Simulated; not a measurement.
From input file to script: ZrNbCN, space group R3m.

```yaml
crystal:
  lattice:
    - [1.61401098, 0.93184967, 5.30240887]
    - [-1.61401098, 0.93184967, 5.30240887]
    - [0.0, -1.86369934, 5.30240887]
  atoms:
    - { symbol: Zr, position: [0.252351, 0.252351, 0.252351] }
    - { symbol: Nb, position: [0.746778, 0.746778, 0.746778] }
    - { symbol: C, position: [0.003276, 0.003276, 0.003276] }
    - { symbol: "N", position: [0.497595, 0.497595, 0.497595] }
kpoints:
  mp_grid: { grid: [8, 8, 8], shift: [0.0, 0.0, 0.0] }
  band_path:
    path:
      - [-0.18726, 0.18726, -0.5]
      - [0.0, 0.0, -0.5]
      - [0.0, 0.0, 0.0]
      - [0.0, 0.34363, -0.34363]
    npoints: 10
hamiltonian:
  xc: pbesol
scf:
  n_extra_bands: 6
  occupations: { method: cold, width: 0.05 }
```

The program run on that file:
```console
$ dft run input.yaml --threads 1 --pin off --max-ram 3072MiB --backend cpu --events-out ev --progress --plain --runs-dir out
basis.fft_grid_basis auto: the FFT boxes are laid along the combinations [[1, 0, -1], [0, 1, -1], [0, 0, 1]] of the cell's own vectors, 3.228, 3.228 and 5.620 Å long. The dense box has 24×24×40 points. Along the cell's own vectors, as sized, it would have 40×40×40, 2.78 times as many. Of the 6 symmetry operations that the crystal satisfies within crystal.symmetry.tolerance (time reversal apart; of a slab, those that keep its plane) the dense box along the cell's own vectors carries 6, and the one as laid loses 4 of those. basis.fft_grid_basis: typed keeps the cell's own vectors: state it where this run's energies or levels are differenced outside the engine with another run's, or held beside a run that keeps those vectors.
scf.n_extra_bands = 6 over 17 filled bands (N_el = 34.0): the run solves 23 bands
Engine: dft, x86_64-unknown-linux-gnu
Pseudopotentials: kind: paw
Pseudopotential: Zr, paw, valence charge 12, recommended cutoff 420 eV (normal), Zr.paw
Pseudopotential: Nb, paw, valence charge 13, recommended cutoff 420 eV (normal), Nb.paw
Pseudopotential: C, paw, valence charge 4, recommended cutoff 420 eV (normal), C.paw
Pseudopotential: N, paw, valence charge 5, recommended cutoff 420 eV (normal), N.paw
Functional definition: PBEsol
  exchange = pbesol_x
  correlation = pbesol_c
Crystal: 4 atoms, lattice volume = 47.849 Å³
Basis set: ecut = 420 eV, 923 PW (Γ), FFT grids on a1−a3, a2−a3, a3
Bands: 23, of which v1, the nominal top of the filled ones, is band 17 counted from 1 (16 counted from 0)
Symmetry: 6 space group operations
Space group: R3m (ITA 160), of the structure as read, at distance tolerance 3.6e-5 Å
k-points: 65 of 512 (time reversal used)
Non-local potential: Zr, projectors of the file, l = 0: 3, l = 1: 2, l = 2: 2, l = 3: 2
Non-local potential: Nb, projectors of the file, l = 0: 3, l = 1: 2, l = 2: 2, l = 3: 1
Non-local potential: C, projectors of the file, l = 0: 2, l = 1: 2, l = 2: 1
Non-local potential: N, projectors of the file, l = 0: 2, l = 1: 2, l = 2: 1
PAW form: soft (Blöchl's): semilocal exchange-correlation on the pseudo side does not see the compensation charge
PAW frozen core: Zr, regenerated for the run's functional, and the local potential with it (the file was generated under x = pbe(κ = 0.804, μ = 0.2195149727645171), c = pbe(β = 0.06672455060314922))
PAW frozen core: Nb, regenerated for the run's functional, and the local potential with it (the file was generated under x = pbe(κ = 0.804, μ = 0.2195149727645171), c = pbe(β = 0.06672455060314922))
PAW frozen core: C, regenerated for the run's functional, and the local potential with it (the file was generated under x = pbe(κ = 0.804, μ = 0.2195149727645171), c = pbe(β = 0.06672455060314922))
PAW frozen core: N, regenerated for the run's functional, and the local potential with it (the file was generated under x = pbe(κ = 0.804, μ = 0.2195149727645171), c = pbe(β = 0.06672455060314922))
PAW one-centre angular grid: Zr, 590 points (default); XC on 64 Gauss nodes
PAW one-centre angular grid: Nb, 590 points (default); XC on 64 Gauss nodes
PAW one-centre angular grid: C, 110 points (default); XC on 64 Gauss nodes
PAW one-centre angular grid: N, 110 points (default); XC on 64 Gauss nodes
Initial density: superposition of atomic densities (neutral atoms: chi_scale 0, normalization atom), corrected by the library's trained network
Initial wavefunctions: pseudopotential atomic-orbital guess
Functional: x = pbesol(κ = 0.804, μ = 0.12345679012345678), c = pbesol(β = 0.046)
SCF iter   1: F=—  HF=-9254.016514 eV  |F-HF|=—  |Δ(HF+E_count)|=         —  Δρ=1.15e-2  dr2=9.65e-2  ethr=1.77e-3  ⟨swp⟩=5.5  Hψ=6667  notcnv=0  defer=4
preconditioner: auto → Kerker (q_TF=auto, 2.577 Å⁻¹)  [metal: Δε(μ)=0.019 eV  Ē_g=8.460 eV  σ=0.050 eV  W_gap=0.24  n_scr=16 (ndim 8)  ℏωp=22.8 eV  f_vac=0.000  D(μ)=1.87/eV (n_scr^D=16)]
SCF iter   2: F=—  HF=-9254.002099 eV  |F-HF|=—  |Δ(HF+E_count)|=   1.44e-2  S|Δr|=    0.00e0  Δρ=4.89e-3  dr2=2.51e-2  ethr=2.84e-4  ⟨swp⟩=1.6  Hψ=2084  notcnv=0  defer=37
SCF iter   3: F=—  HF=-9253.997314 eV  |F-HF|=—  |Δ(HF+E_count)|=   4.78e-3  S|Δr|=    0.00e0  Δρ=1.11e-3  dr2=2.31e-3  ethr=7.37e-5  ⟨swp⟩=2.1  Hψ=1863  notcnv=0  defer=48
SCF iter   4: F=—  HF=-9253.996657 eV  |F-HF|=—  |Δ(HF+E_count)|=   6.57e-4  S|Δr|=    0.00e0  Δρ=2.58e-4  dr2=4.70e-5  ethr=6.80e-6  ⟨swp⟩=2.0  Hψ=1820  notcnv=0  defer=48
SCF iter   5: F=—  HF=-9253.996645 eV  |F-HF|=—  |Δ(HF+E_count)|=   1.15e-5  S|Δr|=    0.00e0  Δρ=5.07e-5  dr2=1.22e-6  ethr=1.38e-7  ⟨swp⟩=2.0  Hψ=1886  notcnv=0  defer=49
SCF iter   6: F=-9253.996645 eV  HF=-9253.996645 eV  |F-HF|=4.45e-8  |Δ(HF+E_count)|=   2.91e-7  S|Δr|=    0.00e0  Δρ=1.15e-5  dr2=9.03e-8  ethr=2.94e-10  ⟨swp⟩=6.8  Hψ=4993  notcnv=0
SCF 1 converged in 6 iterations: F = -9253.996645 eV  dr2 = 9.03e-8
  greatest PAW one-centre occupation: 0.998 electrons in one spin orbital (limit 2), on the Nb atom at site 1 (counted from 0), in its partial waves of l = 0
NSCF: frozen V_eff on 31 k-points
SCF converged after 6 iterations
Stability not checked: this state was not tested for a lower state beside it, because cold or Methfessel-Paxton smearing, or corrected tetrahedra, fill the levels in a way that the test cannot read (fill_not_monotonic; see scf.lower_state_search)
Free energy (F): -9253.996645 eV
Harris-Foulkes:  -9253.996645 eV  (|F-HF|=4.45e-8)
Internal energy: -9253.996347 eV  (E = F + TS)
E sigma→0 (E₀):  -9253.996546 eV
Entropy (-TS):   -0.000298 eV (-0.075 meV/atom)
Fermi energy:    17.292933 eV
--- Per-component energies (eV) ---
  E_band       = -82.061840
  E_kinetic    = 946.442790
  E_local      = -1370.645128  (includes V_loc(G=0)·N_el)
  E_nonlocal   = 270.429859
  E_hartree    = 413.044103
  E_xc         = -444.546338
  E_vxc        = -541.377840  (∫ρ·V_xc dr)
  E_paw        = -6133.215425  (= ΣΔE_a)
  E_vpaw       = -212.998826  (= ΣTr[D̂ρ^β])
  E_aug_tail   = 0.000124  (compensation charges beyond the density's cutoff)
  E_ewald      = -2935.909962
  E_core_change = 0.403629  (= ΣΔE_core)
  E_smearing   = -0.000298  (= −TS)
  E_closure    = 0.000000  (closes the sum)
  Σ components = -9253.996645   (vs F -9253.996645, Δ=0.00e0)
--- Band table (eV; the first three rows and the last of 65) ---
  k-point 0: bands = ["-38.4342", "-31.6935", "-14.6270", "-14.3209", "-14.3209", "-9.9583", "-9.4350", "-9.4350", "1.8870", "6.5652", "10.0192", "12.1652", "12.1652", "15.8084", "15.9472", "15.9472", "16.5592", "16.5592", "16.6309", "18.3876", "18.3876", "20.2165", "20.2165"]
  k-point 1: bands = ["-38.4262", "-31.6794", "-14.6072", "-14.4009", "-14.3385", "-9.9387", "-9.5696", "-9.4630", "2.0533", "6.4458", "10.3978", "12.3223", "12.3837", "14.2946", "15.0406", "15.1649", "16.4519", "17.3887", "17.4868", "18.8756", "19.2765", "19.9215", "20.1627"]
  k-point 2: bands = ["-38.4066", "-31.6450", "-14.5915", "-14.5576", "-14.3806", "-9.9010", "-9.8697", "-9.5298", "2.3667", "6.4026", "11.1582", "12.1560", "12.6512", "13.0527", "14.0354", "14.4231", "16.2835", "18.3731", "18.5321", "18.8978", "19.7874", "20.2982", "20.5873"]
  k-point 64: bands = ["-38.4340", "-31.6944", "-14.5971", "-14.3208", "-14.3208", "-10.0255", "-9.4358", "-9.4358", "2.2124", "5.8449", "12.2544", "12.6371", "12.8901", "12.8901", "13.9642", "13.9642", "17.3619", "17.3619", "17.8083", "18.4776", "18.8678", "18.8678", "21.3528"]
```

`run_bands.py`:
```python
'''Band structure of ZrNbCN.'''

import warnings

import dft as az
import numpy as np


def main() -> None:
    warnings.simplefilter('ignore', az.DeckWarning)

    lattice = az.Lattice.of(
        [1.61401098, 0.93184967, 5.30240887],
        [-1.61401098, 0.93184967, 5.30240887],
        [0.0, -1.86369934, 5.30240887],
    )
    sites = [
        ('Zr', [0.252351, 0.252351, 0.252351]),
        ('Nb', [0.746778, 0.746778, 0.746778]),
        ('C', [0.003276, 0.003276, 0.003276]),
        ('N', [0.497595, 0.497595, 0.497595]),
    ]
    system = az.Crystal(lattice=lattice)
    for symbol, position in sites:
        system = system.atom(symbol, position)

    # high-symmetry points in fractions of the reciprocal vectors
    path = [
        ('H_0', (-0.18726, 0.18726, -0.5)),
        ('L', (0.0, 0.0, -0.5)),
        ('G', (0.0, 0.0, 0.0)),
        ('S_0', (0.0, 0.34363, -0.34363)),
    ]
    base = system.calculation()
    base = base.functional('pbesol')
    base = base.kpoints(mesh=(8, 8, 8), center='gamma')
    base = base.occupations('Marzari-Vanderbilt', width=0.05)
    base = base.band_structure([point for _, point in path], intervals=10).scf(extra_bands=6)
    done = base.run(threads=1)
    r = done.report

    print(f'free energy      {r["free_energy_ev"]:.5f} eV')
    print(f'per atom         {r["free_energy_ev"] / len(done.lattice.sites):.5f} eV')
    print(f'SCF iterations   {r["n_iterations"]}  (converged: {r["converged"]})')

    bands = done.band_structure()
    fermi = bands.fermi_energy_ev
    print(f'zero of the bands: {fermi:.3f} eV, the Fermi level found on the SCF mesh')
    for spin, channel in enumerate(bands.channels):
        print('channel', spin, '- computed levels within 6 eV of the Fermi level')
        for i, (label, _) in enumerate(path):
            levels = channel.eigenvalues_ev[i * 10] - fermi
            print(f'  {label:3s}', ' '.join(f'{e:7.3f}' for e in levels if abs(e) < 6))


if __name__ == '__main__':
    main()
```

```console
$ python run_bands.py
free energy      -9253.99665 eV
per atom         -2313.49916 eV
SCF iterations   6  (converged: True)
zero of the bands: 17.293 eV, the Fermi level found on the SCF mesh
channel 0 - computed levels within 6 eV of the Fermi level
  H_0  -5.881  -5.685  -4.840  -4.361  -4.016  -3.602   0.265   0.660   1.799   3.180   3.364   3.513   4.931
  L    -5.296  -4.790  -4.409  -3.949  -3.321  -0.954   0.343   2.213   2.687   4.270   4.426   4.795
  G    -5.128  -5.128  -1.485  -1.346  -1.346  -0.734  -0.734  -0.662   1.095   1.095   2.924   2.924
  S_0  -5.920  -5.673  -4.848  -4.383  -3.990  -3.619   0.287   1.160   1.412   3.097   3.278   3.580   4.768
```

Reading the output:
- Total energies depend on the potentials; only differences at equal settings carry meaning.
- Spin is left out of this run.
- The computed bands are complete only to about 2.7 eV above the Fermi level.
- For a metal this k-point mesh is coarse: on a finer one energies can move by several to tens of meV an atom and pressures by half a GPa or more, differences at one mesh by less.
- The structure comes from a database of computed cells and needn't be a stable or known phase.
- Levels are Kohn-Sham eigenvalues on this mesh, without spin-orbit coupling.
- Run time: 4.3 s on 1 thread of Intel(R) Xeon(R) 6975P-C (Granite Rapids) (shared host), peak memory 0.48 GiB.

(Lines on the test bed's own set-up are left out of the output.)
